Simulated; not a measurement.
The system is Mg2Ge.

```
Ge Mg
1.0
     0.00000    3.18900    3.18900
     3.18900    0.00000    3.18900
     3.18900    3.18900    0.00000
Ge Mg
1 2
Cartesian
  0.0000 0.0000 0.0000
  4.7835 4.7835 4.7835
  1.5945 1.5945 1.5945
```

| Property | Result |
| --- | --- |
| Program | unnamed code |
| Task | relaxation of cell and atoms |
| Functional | BLYP |
| Potentials or basis | built-in PAW |
| Cutoff | 420 eV (not typed: the program's choice for these potentials) |
| k mesh | 7 × 7 × 7 |
| Occupations | fermi-dirac, width 0.05 eV |
| Spin | no spin polarisation |

At the start: volume 21.62 Å³/atom.

Problem. How do energy, volume and symmetry change on relaxing?

Solution. It ends after 4 steps and the volume is 22.58 Å³/atom (+4.4 %); space group Fm-3m (No. 225, to 0.05 Å).

The path:
```tsv
step	energy change (eV)	largest force (eV/Å)	volume (Å³)
1	0.0000	0.0000	64.86
2	-0.0176	0.0000	68.16
3	-0.0181	0.0000	67.73
4	-0.0183	0.0000	67.73
```

Final structure:
```
CELL_PARAMETERS angstrom
0.00000 3.23530 3.23530
3.23530 0.00000 3.23530
3.23530 3.23530 0.00000
ATOMIC_POSITIONS crystal
Ge 0.00000 0.00000 0.00000
Mg 0.75000 0.75000 0.75000
Mg 0.25000 0.25000 0.25000
```

Caveat: the plane-wave basis is chosen anew once the cell has moved, so the energies of steps on either side of that aren't comparable; the PAW data sets come from PBE, with cores solved anew for the run's functional, which leaves a small shift of forces and pressure.

Cost: a run of the BLYP cell relaxation behind this (3 atoms in its input) took 4.9 s (wall time) on one thread of Intel Xeon at 2.3 GHz, with a peak memory of 0.37 GiB. The command was `dft run input.yaml --threads 1 --pin off --max-ram 3584MiB --backend cpu --events-out ev --progress --plain --runs-dir out`. The host was shared with other jobs. The program was a development build.
